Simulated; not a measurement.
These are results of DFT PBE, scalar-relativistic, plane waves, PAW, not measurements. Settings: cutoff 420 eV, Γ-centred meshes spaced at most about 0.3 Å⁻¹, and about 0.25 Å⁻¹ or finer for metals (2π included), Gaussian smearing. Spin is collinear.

Each guess is relaxed in cell and atoms at zero pressure, on a coarse mesh first where it starts far from rest and then on a converged one. The steps can't lower the symmetry of the start, but it can rise. Energies are static (0 K, no zero-point motion).

This guess for LiO2 isn't its lowest structure:

```
Li O
1.0
    -1.83178    1.83178    4.60438
     1.83178   -1.83178    4.60438
     1.83178    1.83178   -4.60438
Li O
2 4
Cartesian
  0.0000 0.0000 0.0000
  0.0000 1.8318 2.3022
  0.0000 0.0000 1.9025
  0.0000 1.8318 4.2047
  0.0000 1.8318 0.3997
  0.0000 0.0000 7.3062
```

**Question.** Where does the relaxation end?

**Answer.** I4_1/amd at 10.3 Å³/atom → I4_1/amd (anatase type) at 12.5 Å³/atom. Conventional cell: a = 3.448 Å, c = 12.595 Å. Li has 4 O at 1.96 Å and 2 O at 2.21 Å; O is surrounded by 2 Li at 1.96 Å, 2 O at 2.14 Å and 1 Li at 2.21 Å.

```
CELL_PARAMETERS angstrom
-1.72379 1.72379 6.29726
1.72379 -1.72379 6.29726
1.72379 1.72379 -6.29726
ATOMIC_POSITIONS crystal
Li 0.00000 0.00000 0.00000
Li 0.75000 0.25000 0.50000
O 0.17552 0.17552 0.00000
O 0.92551 0.42551 0.50000
O 0.57449 0.07448 0.50000
O 0.82449 0.82449 0.00000
```

**Question.** How far does this end lie above the lowest form of LiO2 relaxed in the same way, and what is that form?

**Answer.** It lies 1.01 eV/atom above the lowest of the 3 forms computed, a structure that the Crystallography Open Database (COD) lists, of the marcasite type. Space group Pnnm (No. 58), orthorhombic, a = 3.942 Å, b = 4.927 Å, c = 2.959 Å. Around Li lie 6 O at 2.10–2.12 Å; O is surrounded by 1 O at 1.34 Å and 3 Li at 2.10–2.12 Å. That form has 9.6 Å³/atom and no gap on its mesh, nor has the guess's end. Counting O atoms around Li (those within 1.25 times the shortest such distance or 1.15 times the sum of covalent radii; a plus sign parts nearer from farther groups), the guess's end has Li 4+2 and the lowest form has Li 6. The lowest form holds O–O pairs (shortest 1.34 Å, as in superoxide); in the guess's end the shortest O–O distance is 2.14 Å.

Another magnetic order may lie lower. Some candidate types were left out of the draw beforehand, so a known form may be missing.
